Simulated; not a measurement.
## NaHF2 (R-3m): the band gap by level of theory

All numbers come from an electronic-structure code. The values are computed, spin-unpolarised, and not measurements.

The cell is a 4-atom cell of NaHF2 started from a crystallographic database with hydrogen sites as listed; cell and atoms were relaxed with r2SCAN+rVV10. Space group R-3m (No. 166), trigonal; conventional cell a = 3.395 Å, c = 13.708 Å, 11.41 Å³ an atom. Na is surrounded by 6 F at 2.27 Å; H is surrounded by 2 F at 1.13 Å; F is surrounded by 1 H at 1.13 Å and 3 Na at 2.27 Å.

```cif
data_structure
_symmetry_space_group_name_H-M 'P 1'
_symmetry_Int_Tables_number 1
_cell_length_a 4.9720
_cell_length_b 4.9720
_cell_length_c 4.9720
_cell_angle_alpha 39.931
_cell_angle_beta 39.931
_cell_angle_gamma 39.931
_cell_volume 45.62
loop_
_atom_site_label
_atom_site_type_symbol
_atom_site_fract_x
_atom_site_fract_y
_atom_site_fract_z
_atom_site_occupancy
Na1 Na 0.00000 0.00000 0.00000 1
H1 H 0.50000 0.50000 0.50000 1
F1 F 0.41724 0.41724 0.41724 1
F2 F 0.58276 0.58276 0.58276 1
```

Relaxed lattice by functional, symmetry kept:
```csv
functional,k mesh,a (Å),c (Å),volume (Å³/atom)
PBE-D3(BJ),8×8×8,3.474,13.826,12.04
r2SCAN+rVV10,8×8×8,3.395,13.708,11.41
PBE-D4,8×8×8,3.503,13.852,12.27
```

On this one geometry the levels give:
```
                                    level  k mesh  gap (eV)      kind     edges  least direct gap (eV)       rough cost
                                      LDA   8×8×8      6.77  indirect     T → Γ                   6.96   6 core-seconds
                                      PBE   8×8×8      7.14  indirect     T → Γ                   7.31   7 core-seconds
                                   r2SCAN   8×8×8      7.88  indirect     T → Γ                   7.97  15 core-seconds
                                    HSE06   6×6×6      9.31    direct         Γ                   9.31   4 core-minutes
                                 DDH-PBE0   6×6×6     13.82    direct         Γ                  13.82   5 core-minutes
                                     PBE0   6×6×6     10.09    direct         Γ                  10.09   4 core-minutes
                                  r2SCAN0   6×6×6     10.48    direct         Γ                  10.48   6 core-minutes
                             Hartree-Fock   6×6×6     18.45    direct         Γ                  18.45   5 core-minutes
G0W0@PBE (136 empty bands, 120 eV, 6×6×6)   6×6×6     11.43         –  Γ (mesh)                      –  17 core-minutes
```
PBE: smearing of 0.02 eV; the others have fixed occupations.
Wave cutoffs: 420 eV, 500 eV (r2SCAN, r2SCAN0).
The G0W0 gap is PBE's gap over the path plus the quasiparticle shift read on the mesh. G0W0 values are finite-basis, finite-mesh values.
Costs come from shared machines and give only the order; PBE's includes the band path.

The HSE06 gap is direct at Γ: 9.31 eV.

r2SCAN covers 34 % of the step from PBE to HSE06, while HSE06 needs about 17 times r2SCAN's cost (on a coarser mesh). The levels disagree on the kind of gap: direct with HSE06, DDH-PBE0, PBE0, r2SCAN0, Hartree-Fock; indirect with LDA, PBE, r2SCAN.

r2SCAN (ground state on 8×8×8): The clamped-ion dielectric constant comes out as 1.64 along x and y, 1.83 along z. Born charges, averaged over directions: Na +1.02, H +0.91, F -0.97 e. PBE (ground state on 8×8×8): The electronic dielectric tensor ε∞ is 1.68 along x and y, 1.88 along z. Born charges, averaged over directions: Na +1.03, H +0.90, F -0.96 e.
